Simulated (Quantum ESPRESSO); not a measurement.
Wanted: the native input for a Quantum ESPRESSO 7.5 run.

| Item | Value |
| --- | --- |
| Task | single point |
| Functional | PBE |
| Potentials or basis | SSSP 1.3 efficiency PBE |
| Cutoff | 748 eV |
| Density cutoff | 5987 eV |
| k mesh | 9 × 9 × 3 |
| Occupations | fermi-dirac, width 0.05 eV |
| Spin | no spin polarisation |
| Mixing beta | 0.5 |
| Most SCF iterations | 120 |
| SCF threshold | 1.6e-09 Ry |

Nb2AsC:

```
Nb As C
1.0
     3.35724    0.00000    0.00000
    -1.67862    2.90746    0.00000
     0.00000    0.00000   11.93196
Nb As C
4 2 2
Cartesian
  -0.0382 1.9365 1.1223
  1.6976 0.9904 7.1019
  1.6851 0.9162 10.8193
  -0.0109 1.9674 4.8143
  0.0327 1.9701 8.9251
  1.6876 0.9957 2.9298
  0.0254 0.0086 -0.0446
  -0.0214 0.0335 5.9593
```

The cell comes from a database or a generator and needn't be the stable form of this composition.

The cell isn't the ideal one: atoms moved at random, drawn with an rms of 0.05 Å.

One way to write it, as run:

pw.in

```
&CONTROL
  calculation = 'scf'
  prefix = 'pwscf'
  outdir = './tmp'
  pseudo_dir = './pseudo'
  tprnfor = .true.
  tstress = .true.
  disk_io = 'nowf'
/
&SYSTEM
  ibrav = 0
  nat = 8
  ntyp = 3
  ecutwfc = 55
  ecutrho = 440
  nbnd = 46
  occupations = 'smearing'
  smearing = 'fd'
  degauss = 0.00367493
/
&ELECTRONS
  conv_thr = 1.6d-09
  electron_maxstep = 120
  mixing_beta = 0.5
/
ATOMIC_SPECIES
Nb    92.9064 Nb.pbe-spn-kjpaw_psl.0.3.0.UPF
As    74.9216 As.pbe-n-rrkjus_psl.0.2.UPF
C     12.0110 C.pbe-n-kjpaw_psl.1.0.0.UPF
CELL_PARAMETERS angstrom
   3.3572416771    0.0000000000    0.0000000000
  -1.6786208385    2.9074565790    0.0000000000
   0.0000000000    0.0000000000   11.9319563700
ATOMIC_POSITIONS crystal
Nb     0.3216530000    0.6660510000    0.0940600000
Nb     0.6759760000    0.3406330000    0.5951970000
Nb     0.6594830000    0.3151290000    0.9067460000
Nb     0.3351050000    0.6766810000    0.4034810000
As     0.3485420000    0.6776120000    0.7480030000
As     0.6739050000    0.3424720000    0.2455410000
C      0.0090540000    0.0029740000   -0.0037400000
C     -0.0006130000    0.0115310000    0.4994430000
K_POINTS automatic
9 9 3 0 0 0
```

Potentials or basis: SSSP 1.3 efficiency PBE.

Run with:

```console
$ OMP_NUM_THREADS=1 pw.x -in pw.in > pw.out
```

Results of the run:

The pressure is -1.2 GPa and the largest force is 0.869 eV/Å. The band gap on the k mesh is none (metal or under the smearing width).

It took 14 min on 1 thread of Arm Neoverse V2, on a shared host, peak memory 0.94 GiB.
